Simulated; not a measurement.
The system is RuF3.

```
Ru F
1.0
     3.09945   -4.46435    0.00000
     3.09945    4.46435    0.00000
    -1.25746    0.00000    6.16178
Ru F
2 6
Direct
  0.00000 0.00000 0.00000
  0.00000 0.00000 0.50000
  0.12732 0.32050 0.38406
  0.85255 0.14745 0.75000
  0.67950 0.87268 0.11594
  0.87268 0.67950 0.61594
  0.14745 0.85255 0.25000
  0.32050 0.12732 0.88406
```

The cell comes from a database or a generator and needn't be the stable form of this composition.

| Quantity | Value |
| --- | --- |
| Program | unnamed code |
| Task | single point |
| Functional | PBE |
| Potentials or basis | built-in PAW |
| Cutoff | 420 eV (not typed: the program's choice for these potentials) |
| k mesh | 6 × 6 × 5 |
| Occupations | fermi-dirac, width 0.05 eV |
| Spin | no spin polarisation |

On this cell: pressure -2.9 GPa; largest force 0.633 eV/Å; band gap on the k mesh none (metal or under the smearing width).

The same run follows on a disturbed copy (atoms moved at random, drawn with an rms of 0.05 Å):

```
CELL_PARAMETERS angstrom
3.09945 -4.46435 0.00000
3.09945 4.46435 0.00000
-1.25746 0.00000 6.16178
ATOMIC_POSITIONS crystal
Ru 0.01009 0.00071 0.99457
Ru 0.98745 0.00076 0.49372
F 0.12337 0.31662 0.38528
F 0.85288 0.14567 0.74759
F 0.67493 0.87065 0.11848
F 0.86530 0.68515 0.61918
F 0.14081 0.84855 0.24158
F 0.32131 0.13057 0.88661
```

Problem. What changes?

Solution. The energy (extrapolated to zero smearing) moves by +11.5 meV/atom; pressure -2.1 GPa; largest force 2.468 eV/Å; band gap on the k mesh none (metal or under the smearing width).

Forces on the atoms (eV/Å):
```
Ru  -2.070  1.219  0.562
Ru  -0.767 -0.539 -0.025
F    0.417  0.145 -0.610
F    0.047 -0.403  0.067
F    1.160 -0.682  0.104
F    0.218  0.142  0.250
F    0.030  0.567  0.235
F    0.964 -0.449 -0.583
```

Stress tensor (GPa, compression positive):
```
 0.14  0.40 -0.99
 0.40 -1.12 -0.37
-0.99 -0.37 -5.42
```

Of two timed runs behind this (PBE single point; inputs of 8 atoms), the shorter needed 5.7 s of wall time and the longer 16 s, on 4 threads of Intel Xeon Platinum 8488C (Sapphire Rapids). Launch command: `dft run input.yaml --threads 4 --pin off --max-ram 10240MiB --backend cpu --events-out ev --progress --plain --runs-dir out`. The hosts were shared with other jobs. The program was a development build.
